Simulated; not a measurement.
Input and command of a calculation (plane waves; scalar-relativistic PAW potentials unless the input names others):

```yaml
crystal:
  lattice:
    - [3.0157754866, 0.0, 0.0]
    - [0.0, 5.7510320013, 0.0]
    - [0.0, 0.0, 5.1722671837]
  atoms:
    - { symbol: Zn, position: [0.0, 0.3393399281, 0.5020776843] }
    - { symbol: Zn, position: [0.5, 0.8393399281, 0.5020776843] }
    - { symbol: Zn, position: [0.5, 0.1606600719, 0.0020776843] }
    - { symbol: Zn, position: [0.0, 0.6606600719, 0.0020776843] }
    - { symbol: O, position: [0.0, 0.3426339391, 0.8782323157] }
    - { symbol: O, position: [0.5, 0.8426339391, 0.8782323157] }
    - { symbol: O, position: [0.5, 0.1573660609, 0.3782323157] }
    - { symbol: O, position: [0.0, 0.6573660609, 0.3782323157] }
basis:
  ecutwfc: 30
kpoints:
  mp_grid: { grid: [9, 5, 5] }
hamiltonian:
  xc: lda
scf:
  occupations: { method: gaussian, width: 0.02 }
  max_iter: 100
output:
  forces: true
  eigenvalues: true
  stress: true
```

```bash
dft run input.yaml --threads 8 --pin off --max-ram 20480MiB --backend cpu --events-out ev --progress --plain --runs-dir out
```

Task: What is wrong with this input?

Result: The program refuses it, because of a cutoff far too low (basis.ecutwfc: 420 → 30). With the sound run's settings it is accepted.

Abridged log:
```
Error: inconsistent input (basis.ecutwfc, kpoints): the smallest per-k basis holds n_pw = 29 plane waves (k-point 33, counted from 0 among those solved) but the deck needs at least 37 band(s) per channel, and no run solves more bands than the smallest per-k basis has plane waves; raise basis.ecutwfc until the smallest per-k basis, which caps the automatic band count, holds at least 37 plane waves
```